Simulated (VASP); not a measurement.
Crystal: GdMg.

```
Gd Mg
1.0
     3.82400    0.00000    0.00000
     0.00000    3.82400    0.00000
     0.00000    0.00000    3.82400
Gd Mg
1 1
Direct
  0.00000 0.00000 0.00000
  0.50000 0.50000 0.50000
```

- Program: VASP 6.6.1
- Task: single point
- Functional: PBE
- Potentials or basis: VASP PAW PBE potentials, release 64 (Gd, Mg)
- Cutoff: 520 eV
- k mesh: 7 × 7 × 7
- Occupations: fermi-dirac, width 0.05 eV
- Spin: collinear spin, ferromagnetic start
- Starting moments: [7.0, 0.0] μB

On this cell: pressure 0.3 GPa; largest force zero by symmetry; net moment 7.55 μB per cell; site moments Gd +6.93; Mg -0.00 μB; band gap on the k mesh none (metal or under the smearing width).

The same run follows on a disturbed copy (atoms moved at random, drawn with an rms of 0.05 Å):

```
Gd Mg
1.0
     3.82400    0.00000    0.00000
     0.00000    3.82400    0.00000
     0.00000    0.00000    3.82400
Gd Mg
1 1
Direct
  0.01246 0.00409 0.99945
  0.50547 0.49241 0.50626
```

Problem. What does the disturbed cell give?

Solution. The energy (extrapolated to zero smearing) moves by +2.9 meV/atom; pressure 0.4 GPa; largest force 0.195 eV/Å; net moment 7.55 μB per cell; site moments Gd +6.93; Mg -0.00 μB; band gap on the k mesh none (metal or under the smearing width).

Forces on the atoms (eV/Å):
```
Gd  -0.090 -0.150  0.088
Mg   0.090  0.150 -0.088
```

Caveats: spin-orbit coupling is left out, which moves the levels of the heavy elements; without U or exact exchange the f levels are misplaced, which can shift volumes.

Cost: of two timed runs behind this (PBE single point; inputs of 2 atoms), the shorter took 82 s of wall time and the longer 7.5 min, on one MPI rank of Intel Xeon Platinum 8488C (Sapphire Rapids). Launch command: `mpirun -np 1 vasp_std > vasp.out`. The hosts were shared with other jobs.
